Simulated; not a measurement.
A plane-wave DFT run (scalar-relativistic PAW potentials unless the input names others): input and command.

```yaml
crystal:
  lattice:
    - [3.3491685121, -0.128042085, 0.0411686182]
    - [-1.7854719544, 3.2441925784, 0.0063427629]
    - [0.1613215492, 0.1218385141, 14.0631534079]
  atoms:
    - { symbol: Te, position: [0.3438188223, 0.668848639, 0.6190861351] }
    - { symbol: Te, position: [0.6721400512, 0.3466487925, 0.11607028] }
    - { symbol: Te, position: [0.3363235886, 0.6600456285, 0.8825153337] }
    - { symbol: Te, position: [0.6565025675, 0.3289777477, 0.3819764894] }
    - { symbol: Mo, position: [0.3376018422, 0.6649147904, 0.2506616067] }
    - { symbol: Mo, position: [0.6536131281, 0.3305644019, 0.7496901551] }
basis:
  ecutwfc: 420
kpoints:
  mp_grid: { grid: [12, 12, 2] }
hamiltonian:
  xc: pbe
  dispersion: d3bj
scf:
  occupations: { method: gaussian, width: 0.05 }
  convergence: { dr2_threshold: 0.0 }
  max_iter: 75
output:
  forces: true
  eigenvalues: true
  stress: true
```

```bash
dft run input.yaml --threads 1 --pin off --max-ram 2560MiB --backend cpu --events-out ev --progress --plain --runs-dir out
```

Problem. Will this input run?

Solution. The program refuses it, because of an SCF threshold below what rounding errors let most runs reach (scf.convergence.dr2_threshold: not typed → 0.0). Without that key it is accepted.

Abridged log:
```
Error: invalid value for `scf.convergence.dr2_threshold`: must be finite and > 0; got 0 eV
```